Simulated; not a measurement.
Crystal: ZrO2.

```
Zr O
1.0
     5.42060    0.00000    0.00000
    -1.93807    5.06841    0.00000
    -1.70992   -2.48582    4.88659
Zr O
3 6
Cartesian
  2.7103 0.0000 0.0000
  1.2618 2.8994 2.4417
  0.5109 -0.3168 2.4449
  -0.2266 3.6168 1.1261
  4.1879 -0.5494 1.3953
  0.0888 1.3992 3.4798
  -2.4152 3.1320 3.4912
  1.6838 1.1833 1.4068
  1.9992 -1.0342 3.7605
```

The cell comes from a database or a generator and needn't be the stable form of this composition.

Base run:

| Item | Value |
| --- | --- |
| Program | unnamed code |
| Functional | r2SCAN |
| Potentials or basis | all-electron LAPW, scalar-relativistic |
| Cutoff | 335 eV (chosen from the basis error) |
| Basis error allowed | 0.002 eV/atom |
| k mesh | 6 × 6 × 6 |
| Occupations | fermi-dirac, width 0.05 eV |
| Spin | no spin polarisation |

Its results: band gap on the k mesh 4.58 eV, indirect (least direct gap 4.99 eV); pressure -0.3 GPa; largest force 0.026 eV/Å.

Task: After a change of settings the same cell gave: band gap on the k mesh 3.97 eV, indirect (least direct gap 4.35 eV); pressure -6.1 GPa; largest force 0.410 eV/Å. Which change was it?
A. functional from r2SCAN to PBE
B. functional from r2SCAN to PBEsol
C. functional from r2SCAN to LDA

Result: C.

r2SCAN gives the wider gap, since meta-GGAs in the generalised Kohn-Sham scheme recover part of the derivative discontinuity.

Wall-clock times with 9 atoms in the input: LDA band structure, 3 min; r2SCAN band structure, 3 min; PBEsol band structure, 3.2 min; PBE band structure, 3.3 min. They ran on 8 threads of Intel Xeon at 2.5 GHz (Skylake/Cascade Lake). This isn't a like-for-like benchmark. The hosts were shared with other jobs. The program was a development build.
